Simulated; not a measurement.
# Ir (P-1): reference runs

Reference runs on Ir: the cell as given.

All numbers are computed with an electronic-structure code; they aren't measurements. Logs are shortened: lines on timing, memory, paths and dates and some standing lists are left out, and cuts for length are marked.

## (1) The cell of the first run

The typed cell holds 1 atom: a = 2.542 Å, b = 2.611 Å, c = 2.995 Å, α = 58.28°, β = 61.38°, γ = 59.90°.

This isn't the form of Ir at room conditions, which is fcc.

## (2) Single point, PBE (cell sheared at random, sigma 0.1, atoms nudged by 0.01 Å)

input.yaml reads:

```yaml
crystal:
  lattice:
    - [0.06446927, 1.83735574, 1.75604886]
    - [1.94181314, 0.07743499, 1.74308315]
    - [2.17282487, 2.05540176, -0.15357675]
  atoms:
    - { symbol: Ir, position: [0.0, 0.0, 0.0] }
kpoints:
  mp_grid: { grid: [12, 13, 11] }
scf:
  occupations: { method: fermi_dirac, width: 0.05 }
hamiltonian:
  xc: pbe
  pseudopotentials: { kind: all_electron, lapw: { basis_error: 0.001 } }
output:
  forces: true
  stress: true
  eigenvalues: true
  populations: true
```

Potentials or basis: all-electron LAPW, scalar-relativistic.

On the command line:

```sh
$ dft run input.yaml --threads 1 --pin off --max-ram 3072MiB --backend cpu --events-out ev --progress --plain --runs-dir out
```

The program printed:

```text
Warning: RAYON_NUM_THREADS=1 ignored (pool sized by the plan → 1); use --threads N
Ir: projections on atomic orbitals take those of the free atom 1s2 2s2 2p6 3s2 3p6 3d10 4s2 4p6 4d10 4f14 5s2 5p6 5d7 6s2, of charge +0.00 (hamiltonian.pseudopotentials.projection_atoms)
LAPW: plane waves up to 9.345 Å⁻¹, error target 1.0e-3 eV per atom; small_component_spin mean_spin; Ir in spheres of 1.271 Å, 47 of its electrons in bands, Dirac shells [] (how accurate: hamiltonian.pseudopotentials.lapw.basis_error, Limitations)
Engine: dft, x86_64-unknown-linux-gnu
Pseudopotentials: kind: all_electron
Pseudopotential: Ir, LAPW, valence charge 47, lapw/all_electron/scalar/gaussian/Ir, Koelling and Harmon's equation, gaussian nucleus
Functional definition: PBE
  parameter kappa = 0.804
  parameter beta = 0.06672455060314922
  exchange = pbe_x(kappa = kappa, mu = beta*pi^2/3)
  correlation = pbe_c(beta = beta)
Crystal: 1 atoms, lattice volume = 13.988 Å³
Basis set: ecut = 332.7052851342417 eV, 191 PW (Γ), exchange–correlation at level 2
Bands: 29, of which v1, the nominal top of the filled ones, is band 24 counted from 1 (23 counted from 0)
Symmetry: 2 space group operations
Space group: P-1 (ITA 2), of the structure as read, at distance tolerance 2.4e-5 Å
k-points: 859 of 1716
Non-local potential: Ir, projectors of the file, none
Initial density: superposition of atomic densities (chi_scale 0.1, normalization cell)
Initial wavefunctions: plane waves of lowest kinetic energy (no species holds an atomic orbital)
Functional: x = pbe(κ = 0.804, μ = 0.2195149727645171), c = pbe(β = 0.06672455060314922)
iter 1 solved again at ethr=7.60e-5 eV; its pass at ethr=1.00e-1 eV (dr2=3.57e-2 eV) is discarded
SCF iter   1: F=—  HF=-485025.577768 eV  |F-HF|=—  |Δ(HF+E_count)|=         —  Δρ=2.23e-2  dr2=3.59e-2  ethr=7.60e-5  ⟨swp⟩=3.0  Hψ=155459  notcnv=0
preconditioner: auto → Kerker (q_TF=auto, 3.339 Å⁻¹)  [metal: Δε(μ)=0.007 eV  Ē_g=16.391 eV  σ=0.050 eV  W_gap=0.03  n_scr=12 (ndim 8)  ℏωp=29.8 eV  f_vac=0.000  D(μ)=1.22/eV (n_scr^D=14)]
SCF iter   2: F=—  HF=-485025.528988 eV  |F-HF|=—  |Δ(HF+E_count)|=   4.88e-2  Δρ=1.04e-2  dr2=1.06e-2  ethr=7.60e-5  ⟨swp⟩=2.0  Hψ=75363  notcnv=0
SCF iter   3: F=—  HF=-485025.527446 eV  |F-HF|=—  |Δ(HF+E_count)|=   1.54e-3  Δρ=7.42e-3  dr2=5.84e-3  ethr=2.25e-5  ⟨swp⟩=2.0  Hψ=71149  notcnv=0
SCF iter   4: F=—  HF=-485025.527359 eV  |F-HF|=—  |Δ(HF+E_count)|=         —  Δρ=3.29e-3  dr2=1.37e-3  ethr=1.24e-5  ⟨swp⟩=2.0  Hψ=71149  notcnv=0
the basis was enlarged: its passes take 298.6 KiB over the memory plan, 1 of 1 planned eigensolver slots
iter 5 solved again at ethr=2.53e-7 eV; its pass at ethr=2.92e-6 eV (dr2=1.19e-4 eV) is discarded
SCF iter   5: F=—  HF=-485025.527292 eV  |F-HF|=—  |Δ(HF+E_count)|=   6.76e-5  Δρ=9.93e-4  dr2=1.19e-4  ethr=2.53e-7  ⟨swp⟩=2.0  Hψ=121687  notcnv=0
SCF iter   6: F=—  HF=-485025.527307 eV  |F-HF|=—  |Δ(HF+E_count)|=   1.56e-5  Δρ=2.37e-4  dr2=6.12e-6  ethr=2.53e-7  ⟨swp⟩=2.0  Hψ=71151  notcnv=0
SCF iter   7: F=—  HF=-485025.527306 eV  |F-HF|=—  |Δ(HF+E_count)|=   9.39e-7  Δρ=1.26e-4  dr2=1.86e-6  ethr=1.30e-8  ⟨swp⟩=2.0  Hψ=71151  notcnv=0
SCF iter   8: F=—  HF=-485025.527306 eV  |F-HF|=—  |Δ(HF+E_count)|=   4.32e-8  Δρ=3.05e-5  dr2=1.52e-7  ethr=3.96e-9  ⟨swp⟩=2.0  Hψ=71151  notcnv=0
SCF iter   9: F=-485025.527306 eV  HF=-485025.527306 eV  |F-HF|=3.49e-10  |Δ(HF+E_count)|=   1.50e-8  Δρ=7.67e-6  dr2=5.31e-9  ethr=3.23e-10  ⟨swp⟩=2.0  Hψ=71151  notcnv=0
SCF 1 converged in 9 iterations: F = -485025.527306 eV  dr2 = 5.31e-9
SCF converged after 9 iterations
Free energy (F): -485025.527306 eV
Harris-Foulkes:  -485025.527306 eV  (|F-HF|=3.49e-10)
Internal energy: -485025.517216 eV  (E = F + TS)
E sigma→0 (E₀):  -485025.522261 eV
Entropy (-TS):   -0.010091 eV (-10.091 meV/atom)
Fermi energy:    32.297461 eV
--- Per-component energies (eV) ---
  E_band       = -5598.095955
  E_kinetic    = 548832.827028
  E_xc         = -9476.315617
  E_electrostatic = -1024382.028627  (all electrons and nuclei)
  E_smearing   = -0.010091  (= −TS)
  E_closure    = 0.000000  (closes the sum)
  E_atoms      = -485016.743210  (free atoms, spherical and without spin; not in F)
  Σ components = -485025.527306   (vs F -485025.527306, Δ=0.00e0)
  Basis errors (estimates in eV, not in F): energy 3.1e-4 per atom: plane waves 2.7e-4 (1.4e-4 summed), levels above the bands 4.3e-188, relativity 7.0e-8, radial functions 4.3e-5, core shells 3.2e-8; eigenvalues (radial functions only) 1.0e-5; not estimated: angular momenta, meshes, grids; target (lapw.basis_error) 1.0e-3; muffin-tin radii Ir 1.271 Å
--- Forces (eV/Å), atoms counted from 1 ---
  atom   1  Ir     0.00000000     0.00000000     0.00000000
  max |Σ_I F_I| component: 0.00e0 eV/Å
--- Stress (GPa, compression-positive) ---
       17.656608     -25.921705      20.869409
      -25.921705      35.968327      23.785399
       20.869409      23.785399      31.960495
  P = ⅓ Tr σ = 28.5285 GPa (285.285 kbar)
--- Band table (eV; the first three rows and the last of 859) ---
  k-point 0: bands = ["-458.5707", "-458.5348", "-458.4736", "-253.0738", "-253.0706", "-253.0133", "-253.0066", "-252.9655", "-60.4515", "-24.7729", "-24.7510", "-24.7041", "-24.6978", "-24.6745", "-24.6619", "-24.6513", "-16.9882", "-16.8601", "-16.8112", "21.2042", "26.8746", "28.6188", "29.1730", "31.1121", "32.3715", "45.6300", "48.7173", "53.4000", "54.2311"]
  k-point 1: bands = ["-458.5707", "-458.5348", "-458.4736", "-253.0738", "-253.0706", "-253.0133", "-253.0066", "-252.9655", "-60.4488", "-24.7729", "-24.7510", "-24.7039", "-24.6982", "-24.6744", "-24.6619", "-24.6513", "-17.0323", "-16.8665", "-16.8119", "21.4780", "26.8900", "28.5835", "29.1867", "31.2338", "32.3323", "45.7303", "48.3414", "53.5053", "54.5459"]
  k-point 2: bands = ["-458.5707", "-458.5348", "-458.4736", "-253.0738", "-253.0706", "-253.0133", "-253.0066", "-252.9655", "-60.4414", "-24.7728", "-24.7509", "-24.7034", "-24.6992", "-24.6742", "-24.6621", "-24.6515", "-17.1509", "-16.8823", "-16.8138", "22.1981", "27.0091", "28.4972", "29.1939", "31.6207", "32.2797", "45.0931", "47.9176", "54.3619", "55.8995"]
  k-point 858: bands = ["-458.5707", "-458.5348", "-458.4736", "-253.0738", "-253.0706", "-253.0133", "-253.0066", "-252.9655", "-60.3320", "-24.7665", "-24.7622", "-24.7039", "-24.7011", "-24.6718", "-24.6601", "-24.6563", "-17.8235", "-17.2784", "-17.1629", "24.4149", "25.0336", "32.0058", "33.0809", "34.4429", "36.7471", "40.4749", "44.9621", "46.4982", "52.9615"]
--- Löwdin populations: 1 site ---
  site symbol       q [e]
     0     Ir     76.8196
  spilling = 0.002343 (of n_electrons = 77.000000)
```

Run time: 1.8 min. Hardware: 1 thread of AMD EPYC 7B13 (Zen 3), shared host; peak memory 1.2 GiB.

Results:

```yaml
Free_energy: -485025.5273 eV
Pressure: 28.5 GPa
Band_gap_on_the_k_mesh: none (metal or under the smearing width)
```

Levels at points of the mesh, in eV from the Fermi level:
| k point | band 19 | band 20 | band 21 | band 22 | band 23 | band 24 | band 25 | band 26 | band 27 | band 28 |
| --- | --- | --- | --- | --- | --- | --- | --- | --- | --- | --- |
| (0.00, 0.00, 0.00) | -49.11 | -11.09 | -5.42 | -3.68 | -3.12 | -1.19 | 0.07 | 13.33 | 16.42 | 21.10 |
| (-0.50, 0.00, 0.00) | -49.29 | -8.06 | -5.40 | -2.52 | 0.17 | 0.17 | 2.22 | 9.04 | 12.95 | 16.90 |

Caveat: the pressure on the cell as given is tens of GPa. The run has no spin-orbit coupling, so splittings on Ir are missing.
